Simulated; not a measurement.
## NaFeO$_{2}$ under several functionals and dispersion corrections (calculated)

Starting cell:

```
Na Fe O
1.0
     1.51128    0.87254    5.29794
    -1.51128    0.87254    5.29794
     0.00000   -1.74508    5.29794
Na Fe O
1 1 2
Direct
  0.00000 0.00000 0.00000
  0.50000 0.50000 0.50000
  0.23577 0.23577 0.23577
  0.76423 0.76423 0.76423
```

Plane waves and PAW, scalar-relativistic (no spin–orbit coupling), 10×10×10 k-mesh. Spin-polarised, started with parallel moments of up to 4.3 μB. In the setting of the table the starting cell (space group R-3m) has 5.578 × 5.578 × 5.578 Å, angles 31.4 / 31.4 / 31.4°. Each functional was followed to zero pressure with shape and atoms relaxed, then fitted over four more volumes within ±4 % of it.

Task: What cell, stiffness and gap does each give?

Result: 
| functional | V0 (Å³/atom) | cell | B0 (GPa) | B′ from the pressures | gap on the mesh | largest moment in an atom's sphere (μB) | cutoff (eV) |
| --- | --- | --- | --- | --- | --- | --- | --- |
| revPBE + D3(BJ) +U (Fe: 4.0 eV) | 10.84 | 5.665 × 5.665 × 5.665 Å, angles 31.2 / 31.2 / 31.2° | 113 | 4.5 | 1.52 eV | 3.97, parallel | 420 |
| RPBE + D4 +U (Fe: 4.0 eV) | 11.10 | 5.730 × 5.730 × 5.730 Å, angles 31.0 / 31.0 / 31.0° | 104 | 4.4 | 1.58 eV | 3.98, parallel | 420 |
| rPW86-PBE + rVV10 +U (Fe: 4.0 eV) | 11.06 | 5.676 × 5.676 × 5.676 Å, angles 31.5 / 31.5 / 31.5° | 112 | 4.5 | 1.36 eV | 3.95, parallel | 420 |

The volumes span 2.3 %, from revPBE + D3(BJ) +U (Fe: 4.0 eV) to RPBE + D4 +U (Fe: 4.0 eV), and the stiffness falls as the cell grows. Of 5 runs of this kind 2 are left out: 2 are in doubt (a loose fit, a gap or moment that comes and goes along the fit, no cell at zero pressure, a state that may not be the lowest or a known fault).

Caveats: a switch of the dispersion coefficients is near (RPBE + D4 +U (Fe: 4.0 eV)); gaps at these levels are rough, and mostly too small; not tested for a lower state; only parallel moments were run, and the real order may differ, which changes gaps; state of the open shells carried from another run.

Points behind the fit for RPBE + D4 +U (Fe: 4.0 eV):

| V (Å³/atom) | E − Emin (meV/atom) | P (GPa) |
| --- | --- | --- |
| 10.653 | 6.16 | 4.64 |
| 10.875 | 1.48 | 2.18 |
| 11.097 | 0.00 | -0.02 |
| 11.319 | 1.42 | -1.99 |
| 11.541 | 5.45 | -3.76 |

All three runs describe a gapped, high-spin oxide. The moments of 3.95 to 3.98 μB fit trivalent iron with a half-filled d shell, the shortfall from the ionic spin-only value reflecting Fe–O covalency and spin density outside the sphere. In such a ferric oxide the gap is expected to have strong oxygen-p to iron-d charge-transfer character.

Stiffness falls with volume in every row, as expected when longer bonds weaken the restoring forces, but volume alone doesn't set it: 11.06 and 11.10 Å³/atom go with 112 and 104 GPa. The cell shapes differ too. The RPBE cell is longer along the layer stacking and narrower in the plane than the rPW86-PBE one, which suggests that softer Na–O contacts between the layers contribute to its lower stiffness. The gap doesn't follow volume, being smallest at the intermediate cell. Because exchange and dispersion change together from row to row, these differences can't be assigned to either one.

Cost: 21 of the runs behind this (inputs of 4 atoms) took 2.1 to 27 s of wall time each (median 25 s), on 4 threads of Arm Neoverse V1. Of these: PBE+U single point (2 runs), 2.1 to 4 s each; PBE+U fixed-volume relaxation, 22 s. Launch command: `dft run input.yaml --threads 4 --pin off --max-ram 8192MiB --backend cpu --events-out ev --progress --plain --runs-dir out`. This isn't a like-for-like benchmark. The hosts were shared with other jobs. The program was a development build.
